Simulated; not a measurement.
# Ac (Fm-3m): further runs, part 2 of 3

## 3. Relaxation of cell and atoms, revPBE

input.yaml reads:

```yaml
crystal:
  lattice:
    - [0.0, 2.6555, 2.6555]
    - [2.6555, 0.0, 2.6555]
    - [2.6555, 2.6555, 0.0]
  atoms:
    - { symbol: Ac, position: [0.0, 0.0, 0.0] }
hamiltonian:
  xc: revpbe
  pseudopotentials: { kind: paw }
kpoints:
  mp_grid: { grid: [9, 9, 9] }
scf:
  occupations: { method: fermi_dirac, width: 0.05 }
output:
  forces: true
  stress: true
  eigenvalues: true
  write_density: true
  write_potential: true
  elf: true
  volumetric_format: npy
relax:
  f_tol: 0.01
  max_steps: 40
  cell: { stress_tol: 0.05 }
```

Potentials or basis: built-in PAW earlier set.

On the command line:

```sh
$ dft run input.yaml --threads 2 --pin off --max-ram 5632MiB --backend cpu --events-out ev --progress --plain --runs-dir out
```

The program printed:

```text
Warning: RAYON_NUM_THREADS=2 ignored (pool sized by the plan → 2); use --threads N
Engine: dft, aarch64-unknown-linux-gnu
Pseudopotentials: kind: paw
Pseudopotential: Ac, paw, valence charge 21, recommended cutoff 590 eV (normal), Ac.paw
Functional definition: revPBE
  parameter kappa = 1.245
  parameter beta = 0.06672455060314922
  exchange = pbe_x(kappa = kappa, mu = beta*pi^2/3)
  correlation = pbe_c(beta = beta)
Crystal: 1 atoms, lattice volume = 37.451 Å³
Basis set: ecut = 590 eV, 1243 PW (Γ), exchange–correlation on 72×72×72 points (8 copies of the dense FFT grid, shifted against one another)
Bands: 15, of which v1, the nominal top of the filled ones, is band 11 counted from 1 (10 counted from 0)
Symmetry: 48 space group operations
Space group: Fm-3m (ITA 225), of the structure as read, at distance tolerance 3.3e-5 Å
k-points: 35 of 729
Non-local potential: Ac, projectors of the file, l = 0: 3, l = 1: 3, l = 2: 3, l = 3: 3
PAW form: soft (Blöchl's): semilocal exchange-correlation on the pseudo side does not see the compensation charge
PAW frozen core: Ac, regenerated for the run's functional, and the local potential with it (the file was generated under x = pbe(κ = 0.804, μ = 0.2195149727645171), c = pbe(β = 0.06672455060314922))
PAW one-centre angular grid: Ac, 590 points (default); XC on 64 Gauss nodes
Initial density: superposition of atomic densities (chi_scale 0.1, normalization cell)
Initial wavefunctions: pseudopotential atomic-orbital guess
Functional: x = revpbe(κ = 1.245, μ = 0.2195149727645171), c = pbe(β = 0.06672455060314922)
SCF iter   1: F=—  HF=-16047.321303 eV  |F-HF|=—  |Δ(HF+E_count)|=         —  Δρ=1.20e-2  dr2=7.85e-2  ethr=3.10e-3  ⟨swp⟩=8.5  Hψ=3664  notcnv=0
preconditioner: auto → none  [insulator: Δε(μ)=0.156 eV  Ē_g=13.172 eV  σ=0.050 eV  W_gap=0.56  n_scr=14 (ndim 8)  ℏωp=18.2 eV  f_vac=0.000  D(μ)=1.49/eV (n_scr^D=14)  ε∞_Penn≈2.9]
SCF iter   2: F=—  HF=-16047.288275 eV  |F-HF|=—  |Δ(HF+E_count)|=   3.30e-2  Δρ=4.51e-3  dr2=4.09e-3  ethr=3.74e-4  ⟨swp⟩=3.0  Hψ=1240  notcnv=0  defer=3
SCF iter   3: F=—  HF=-16047.287629 eV  |F-HF|=—  |Δ(HF+E_count)|=   6.45e-4  Δρ=1.35e-3  dr2=2.46e-4  ethr=1.95e-5  ⟨swp⟩=2.0  Hψ=825  notcnv=0  defer=3
SCF iter   4: F=—  HF=-16047.287741 eV  |F-HF|=—  |Δ(HF+E_count)|=   1.12e-4  Δρ=1.46e-4  dr2=4.16e-6  ethr=1.17e-6  ⟨swp⟩=2.4  Hψ=757  notcnv=0  defer=3
SCF iter   5: F=—  HF=-16047.287747 eV  |F-HF|=—  |Δ(HF+E_count)|=   5.72e-6  Δρ=1.03e-5  dr2=1.36e-8  ethr=4.76e-10  ⟨swp⟩=11.5  Hψ=5086  notcnv=0
[... 52 lines left out ...]
SCF 5 converged in 10 iterations: F = -16047.472995 eV  dr2 = 1.02e-14
relax step   5: F+E_penalty+E_count = -16047.47299466 eV  Δ(F+E_penalty+E_count) = -3.185e-4 eV  max|allowed force component| = 0.000e0 eV/Å  Δτ_max = 0.0000 Å  P = +0.029 GPa  Ω = 46.908 Å³  stress off target by 2.86e-2 GPa  SCF on the basis re-selected at this cell (its energy is not comparable with the rows above)  (10 SCF iters)
basis re-selected at this cell: Δ(F+E_penalty+E_count) = -3.185e-4 eV, ΔP = +0.002 GPa vs the last step (what re-selecting the basis moved, of the pressure what is left beyond the Pulay correction that the steps carried, after the strain that the cell walked since its last selection, with what the two solves' SCF thresholds leave and, on support functions, any second-order correction that the steps lacked; it is no measure of the basis error at this ecutwfc). This SCF's stress stands 2.86e-2 GPa from its target on what of the cell is left free (relax.cell.stress_tol is 5.00e-2 GPa) and its largest allowed force component is 0.00e0 eV/Å (relax.f_tol is 1.00e-2 eV/Å): within both
SCF converged after 10 iterations
Free energy (F): -16047.472995 eV
Harris-Foulkes:  -16047.472995 eV  (|F-HF|=7.28e-12)
Internal energy: -16047.457671 eV  (E = F + TS)
E sigma→0 (E₀):  -16047.465333 eV
Entropy (-TS):   -0.015324 eV (-15.324 meV/atom)
Fermi energy:    12.136329 eV
--- Per-component energies (eV) ---
  E_band       = -660.682334
  E_kinetic    = 394.481099
  E_local      = -3468.882254  (includes V_loc(G=0)·N_el)
  E_nonlocal   = 629.829653
  E_hartree    = 1220.617371
  E_xc         = -617.309047
  E_vxc        = -220.705461  (∫ρ·V_xc dr)
  E_paw        = -11663.367107  (= ΣΔE_a)
  E_vpaw       = -436.640972  (= ΣTr[D̂ρ^β])
  E_aug_tail   = 0.000852  (compensation charges beyond the density's cutoff)
  E_ewald      = -2542.824056
  E_core_change = -0.004183  (= ΣΔE_core)
  E_smearing   = -0.015324  (= −TS)
  E_closure    = 0.000000  (closes the sum)
  Σ components = -16047.472995   (vs F -16047.472995, Δ=0.00e0)
--- Forces (eV/Å), atoms counted from 1 ---
  atom   1  Ac    -0.00000000     0.00000000    -0.00000000
  max |Σ_I F_I| component: 2.30e-31 eV/Å
--- Stress (GPa, compression-positive) ---
        0.028560      -0.000000      -0.000000
       -0.000000       0.028560       0.000000
       -0.000000       0.000000       0.028560
  P = ⅓ Tr σ = 0.0286 GPa (0.286 kbar)
--- Band table (eV; the first three rows and the last of 35) ---
  k-point 0: bands = ["-62.7581", "-62.7581", "-62.7544", "-62.7544", "-62.7544", "-23.5100", "-2.6951", "-2.6951", "-2.6951", "7.9754", "13.6463", "13.6463", "13.6463", "14.7949", "16.0739"]
  k-point 1: bands = ["-62.7581", "-62.7581", "-62.7544", "-62.7544", "-62.7544", "-23.5013", "-2.8488", "-2.7131", "-2.7131", "8.3238", "13.1257", "13.7558", "13.7558", "15.3880", "15.4575"]
  k-point 2: bands = ["-62.7580", "-62.7580", "-62.7544", "-62.7543", "-62.7543", "-23.4790", "-3.2104", "-2.7580", "-2.7580", "9.1507", "12.6648", "13.8550", "13.8550", "15.2290", "15.2290"]
  k-point 34: bands = ["-62.7581", "-62.7580", "-62.7543", "-62.7543", "-62.7541", "-23.4112", "-3.5223", "-3.3790", "-3.0976", "11.4043", "12.2638", "12.5890", "14.0614", "16.1825", "16.2378"]
--- Relaxed structure (4 steps of the walk, 4 accepted, 1 SCFs on fresh bases) ---
  F+E_penalty+E_count = -16047.47299466 eV   max|allowed force component| = 0.000e0 eV/Å   (the final SCF, on the basis selected at the relaxed cell)
  cell:  # Å, volume = 46.9084 Å³
    - [-1.0365897479421964e-33, 2.8624661655739203, 2.8624661655739203]
    - [2.8624661655739203, 1.2340354142169008e-33, 2.8624661655739203]
    - [2.8624661655739203, 2.8624661655739203, 1.404411916566847e-33]
  atoms:
    - { symbol: Ac, position: [0.0, 0.0, 0.0] }
```

v_z.tsv:

```text
# z_ang	v_es[eV]	v_tot[eV]
# format = dft-planar-average/11
# xc	revpbe
# density_cutoff_ev	2950
# datasets	Ac=:simpson_from_first_knot:soft:shift=110996
# lattice	-0.000000000	2.862466166	2.862466166
# lattice	2.862466166	0.000000000	2.862466166
# lattice	2.862466166	2.862466166	0.000000000
# sites	1
# site	89	0.000000000	0.000000000	0.000000000
0.000000	-6.193134e0	-1.899241e1
0.112448	-6.432399e0	-1.914302e1
0.224897	-7.051431e0	-1.950440e1
0.337345	-7.651771e0	-1.970413e1
0.449793	-7.440893e0	-1.899010e1
0.562241	-5.625455e0	-1.661992e1
[... 28 lines left out ...]
3.823242	-7.051431e0	-1.950440e1
3.935690	-6.432399e0	-1.914302e1
```

Run time: 10 s. Hardware: 2 threads of Arm Neoverse V1, shared host; peak memory 0.41 GiB.

Results:

| Quantity | Value |
| --- | --- |
| Free energy | -16047.4730 eV |
| Relaxed volume | 46.91 Å³/atom |
| Relaxed cell | a = 4.048 Å, b = 4.048 Å, c = 4.048 Å, α = 60.00°, β = 60.00°, γ = 60.00° |
| Space group after relaxing (to 0.05 Å) | Fm-3m (No. 225) |
| Energy gained by relaxing | 185.2 meV/atom |
| Ionic steps | 5 |
| Pressure after relaxing | 0.0 GPa |
| Band gap on the k mesh | none (metal or under the smearing width) |

Step by step:
```csv
step,energy change (eV),largest force (eV/Å),volume (Å³)
1,0.0000,0.0000,37.45
2,-0.1607,0.0000,43.20
3,-0.1844,0.0000,46.36
4,-0.1849,0.0000,46.91
5,-0.1852,0.0000,46.91
```

Final structure:
```xyz
1
Lattice="0.0000 2.8625 2.8625 2.8625 0.0000 2.8625 2.8625 2.8625 0.0000" Properties=species:S:1:pos:R:3 pbc="T T T"
Ac    0.0000    0.0000    0.0000
```

Caveat: the volume moved by over 15 %; the plane-wave basis is chosen anew once the cell has moved, so the energies of steps on either side of that aren't comparable; spin-orbit coupling is left out, which moves the levels of the heavy elements; the PAW data sets come from PBE, with cores solved anew for the run's functional, which leaves a small shift of forces and pressure. Zero-point motion and thermal expansion aren't in these numbers.

[end of part 2 of 3]
